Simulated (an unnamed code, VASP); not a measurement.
One calculation of GaHO2, two programs

File INCAR:

```
  ALGO = Normal
  EDIFF = 1E-7
  ENCUT = 520
  GGA = PE
  ISIF = 2
  ISMEAR = -1
  LASPH = T
  LCHARG = F
  LREAL = F
  LWAVE = F
  NBANDS = 36
  NELM = 100
  PREC = Accurate
  SIGMA = 0.05
```

The input KPOINTS:

```
k-points
0
Gamma
  9 6 6
```

POSCAR

```
GaHO2
1.0
    3.0227982842      0.0000000000      0.0000000000
    0.0000000000      4.4185488360      0.0000000000
    0.0000000000      0.0000000000      4.9961736420
Ga O H
2 4 2
Direct
    0.0000000000      0.7752454800      0.0012510600
    0.5000000000      0.2247545200      0.5012510600
    0.5000000000      0.0088000100      0.8502560500
    0.0000000000      0.9911999900      0.3502560500
    0.5000000000      0.4950440100      0.1430453400
    0.0000000000      0.5049559900      0.6430453400
    0.0000000000      0.6949349600      0.5187475500
    0.5000000000      0.3050650400      0.0187475500
```

Contents of input.yaml:

```yaml
crystal:
  lattice:
    - [3.0227982842, 0.0, 0.0]
    - [0.0, 4.418548836, 0.0]
    - [0.0, 0.0, 4.996173642]
  atoms:
    - { symbol: Ga, position: [0.0, 0.77524548, 0.00125106] }
    - { symbol: Ga, position: [0.5, 0.22475452, 0.50125106] }
    - { symbol: O, position: [0.5, 0.00880001, 0.85025605] }
    - { symbol: O, position: [0.0, 0.99119999, 0.35025605] }
    - { symbol: O, position: [0.5, 0.49504401, 0.14304534] }
    - { symbol: O, position: [0.0, 0.50495599, 0.64304534] }
    - { symbol: H, position: [0.0, 0.69493496, 0.51874755] }
    - { symbol: H, position: [0.5, 0.30506504, 0.01874755] }
hamiltonian:
  xc: pbe
  pseudopotentials: { kind: paw }
kpoints:
  mp_grid: { grid: [9, 6, 6] }
scf:
  occupations: { method: fermi_dirac, width: 0.05 }
output:
  forces: true
  stress: true
  eigenvalues: true
```

Change from the starting cell: volume scaled by 1.06.

Alike in both runs: task single point; functional PBE; k mesh 9 × 6 × 6; occupations fermi-dirac, width 0.05 eV; no spin polarisation.

|  | VASP | unnamed code |
| --- | --- | --- |
| version | VASP 6.6.1 | unnamed code |
| potentials or method | VASP PAW PBE potentials, release 64 (Ga_d, O, H) | unnamed-code PAW |
| plane-wave cutoff (eV) | 520 | 420 |
| valence electrons in the cell | 52 | 52 |

```tsv
	VASP	unnamed code	unnamed code less VASP
gap on the k mesh at the Fermi level (eV)	2.79	2.80	+0.009
least direct gap on the mesh (eV)	2.79	2.80	+0.009
pressure (GPa)	-3.0	-3.6	-0.65
largest component of the traceless stress (GPa)	1.15	1.14	-0.012
rms of the force components (eV/Å)	0.126	0.153	+0.0268
```

Atom by atom the forces differ by 0.032 eV/Å (rms over components). With one functional, cell and mesh, what is left measures potentials, basis and numerics.

Caveats: odd divisions of the mesh miss points on the zone boundary, where band edges often lie, so the gap on the mesh can be too wide (unnamed code); the pressure holds a Pulay correction of +0.9 GPa for the finite cutoff (unnamed code).

Time and hardware:

- unnamed code: 3.1 s of wall time on 4 threads of an Arm Neoverse V2, started by `dft run input.yaml --threads 4 --pin off --max-ram 10240MiB --backend cpu --events-out ev --progress --plain --runs-dir out`.

Each run was timed once on a host shared with other jobs, which can slow it. A time includes anything else that the run computed. The unnamed code was a development build. These times show the scale of the cost.
